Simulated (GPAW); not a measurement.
Crystal: TiSe.

```xyz
4
Lattice="3.5590 0.0000 0.0000 -1.7795 3.0822 0.0000 0.0000 0.0000 6.2200" Properties=species:S:1:pos:R:3 pbc="T T T"
Se    1.7795    1.0274    4.6650
Se    0.0000    2.0548    1.5550
Ti    0.0000    0.0000    3.1100
Ti    0.0000    0.0000    0.0000
```

```yaml
Program: GPAW 26.7.0
Task: relaxation of cell and atoms
Functional: PBEsol
Dispersion: D4
Potentials_or_basis: PAW data sets generated in the run's folder for this functional
Cutoff: 600 eV
Basis: pw
k_mesh: 6 × 6 × 3
Occupations: fermi-dirac, width 0.05 eV
Spin: no spin polarisation
```

At the start: pressure -2.7 GPa; volume 17.06 Å³/atom.

Task: Where does the relaxation end?

Result: Over 7 steps the energy falls by 69.2 meV/atom and the volume is 16.24 Å³/atom (-4.8 %); space group P6_3/mmc (No. 194, to 0.05 Å).

The path:
```tsv
step	energy change (eV)	largest force (eV/Å)	pressure (GPa)	volume (Å³)
1	0.0000	0.0000	-2.70	68.23
2	-0.0107	0.0000	-2.42	68.02
3	-0.1918	0.0000	4.70	63.54
4	-0.2058	0.0001	5.90	62.81
5	-0.2310	0.0000	5.06	62.99
6	-0.2737	0.0001	0.92	64.51
7	-0.2768	0.0001	0.09	64.96
```

Final structure:
```cif
data_structure
_symmetry_space_group_name_H-M 'P 1'
_symmetry_Int_Tables_number 1
_cell_length_a 3.3417
_cell_length_b 3.3417
_cell_length_c 6.7169
_cell_angle_alpha 90.000
_cell_angle_beta 90.000
_cell_angle_gamma 120.000
_cell_volume 64.96
loop_
_atom_site_label
_atom_site_type_symbol
_atom_site_fract_x
_atom_site_fract_y
_atom_site_fract_z
_atom_site_occupancy
Se1 Se 0.66667 0.33333 0.75000 1
Se2 Se 0.33333 0.66667 0.25000 1
Ti1 Ti 0.00000 0.00000 0.50000 1
Ti2 Ti 0.00000 0.00000 0.00000 1
```

Caveat: the real-space grid changes only in steps as the cell moves; pairwise dispersion overbinds metals, which lowers pressure and volume.

Run time: the PBEsol+D4 cell relaxation behind this (4 atoms in its input) took 4.8 min on one thread of Arm Neoverse V1. The host was shared, so the time is rough.
